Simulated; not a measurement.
**PbF2 with an F vacancy: a ladder of calculations**

Cell of run 1: a supercell of PbF2 (space group Pnma) built from a Materials Project structure (computed, not necessarily an observed phase), with all atoms left at the host's positions.

```cif
data_Pb8F15
_symmetry_space_group_name_H-M 'Cm'
_symmetry_Int_Tables_number 8
_cell_length_a 12.8162
_cell_length_b 7.7593
_cell_length_c 9.9899
_cell_angle_alpha 90.000
_cell_angle_beta 129.901
_cell_angle_gamma 90.000
loop_
_atom_site_label
_atom_site_type_symbol
_atom_site_symmetry_multiplicity
_atom_site_Wyckoff_symbol
_atom_site_fract_x
_atom_site_fract_y
_atom_site_fract_z
Pb1 Pb 2 a 0.0504 0.5000 0.1059
Pb2 Pb 2 a 0.5504 0.5000 0.1059
Pb3 Pb 4 b 0.6996 0.2500 0.8941
Pb5 Pb 2 a 0.4445 0.0000 0.3941
Pb6 Pb 2 a 0.4445 0.5000 0.3941
Pb7 Pb 4 b 0.8055 0.2500 0.6059
F9 F 2 a 0.8112 0.5000 0.8465
F10 F 4 b 0.4388 0.2500 0.1535
F12 F 2 a 0.9647 0.5000 0.6535
F13 F 2 a 0.4647 0.5000 0.6535
F14 F 4 b 0.7853 0.2500 0.3465
F16 F 4 b 0.5872 0.2500 0.5651
F18 F 2 a 0.6628 0.0000 0.4349
F19 F 2 a 0.6628 0.5000 0.4349
F20 F 4 b 0.0220 0.2500 0.9349
F22 F 2 a 0.2280 0.0000 0.0651
F23 F 2 a 0.2280 0.5000 0.0651
```

One atom of each set is listed; the run and its k-mesh use a cell of 23 atoms with edges of 8.59, 9.99, 7.49 Å.

Relaxed positions (PBE, cell held):

Pb1 (0.0423, 0.5000, 0.0967)
Pb2 (0.5731, 0.5000, 0.1367)
Pb3 (0.6928, 0.2577, 0.8955)
Pb5 (0.4533, 0.0000, 0.3953)
Pb6 (0.4442, 0.5000, 0.3929)
Pb7 (0.8082, 0.2542, 0.6011)
F9 (0.8040, 0.5000, 0.8426)
F10 (0.4371, 0.2605, 0.1536)
F12 (0.9653, 0.5000, 0.6539)
F13 (0.4773, 0.5000, 0.6651)
F14 (0.7761, 0.2708, 0.3343)
F16 (0.5931, 0.2458, 0.5707)
F18 (0.6705, 0.0000, 0.4320)
F19 (0.6595, 0.5000, 0.4380)
F20 (0.0156, 0.2388, 0.9301)
F22 (0.2297, 0.0000, 0.0650)
F23 (0.2235, 0.5000, 0.0647)

All runs are DFT with the program (plane waves and PAW, scalar-relativistic unless spin–orbit coupling is named, Γ-centred meshes, Fermi–Dirac smearing where given) in this cell, at cell charge +1.

Run 1: PBE, atoms at the host's positions; 420 eV, 3×3×3 k-points, smearing 0.01 eV.
Run 2: PBE, atoms relaxed; 420 eV, 3×3×3 k-points, smearing 0.01 eV.
Run 3: r2SCAN, at the relaxed atoms; 500 eV, 3×3×3 k-points, smearing 0.01 eV.

```json
{"run": "1", "Pb2 V_zz (η)": "21.7 (0.05)", "Pb3 V_zz (η)": "12.21 (0.46)", "Pb6 V_zz (η)": "-3.59 (0.66)"}
```

The results of the other runs, out of order. V_zz in 10²¹ V/m²; 3 of the 17 sets of like atoms are followed.

```json
{"result": "A", "Pb2 V_zz (η)": "11.47 (0.51)", "Pb3 V_zz (η)": "6.71 (0.61)", "Pb6 V_zz (η)": "-7.64 (0.31)"}
{"result": "B", "Pb2 V_zz (η)": "12.11 (0.50)", "Pb3 V_zz (η)": "6.91 (0.48)", "Pb6 V_zz (η)": "-7.77 (0.33)"}
```

(1) Which result belongs to which run?

## Answers

(1) A is run 3, B is run 2. Taken one at a time, the positions of the atoms (as given or relaxed) move the tensors on these sites by up to 11.27 (largest principal value of the change, on Pb2), the functional (r2SCAN with its higher cutoff) by 0.77 (Pb3). On Pb6 V_xx and V_yy change places between runs (or their axes turn by over 50°), so η hides a larger change.

The defect repeats with the cell of 23 atoms, so it feels its images: sites between two images don't show the values beside a lone defect, and zeros or small values of η there can come from the images' arrangement. Pb carries a gradient in the pure host already, so the values there aren't the defect's effect alone. A uniform background compensates the cell's charge. Leaving out spin–orbit coupling shifts gradients on Pb by a few per cent, and by more where contributions nearly cancel. In run 1 the atoms aren't at the calculated equilibrium (largest force 0.98 eV/Å).

Run times: 3 timed runs behind this (inputs of 23 atoms) took 71 s to 3.2 min of wall time each, on one thread of Intel Xeon Platinum 8488C (Sapphire Rapids). Launch command: `dft run input.yaml --threads 1 --pin off --max-ram 3072MiB --backend cpu --events-out ev --progress --plain --runs-dir out`. The machines were shared, and the program was a development build.
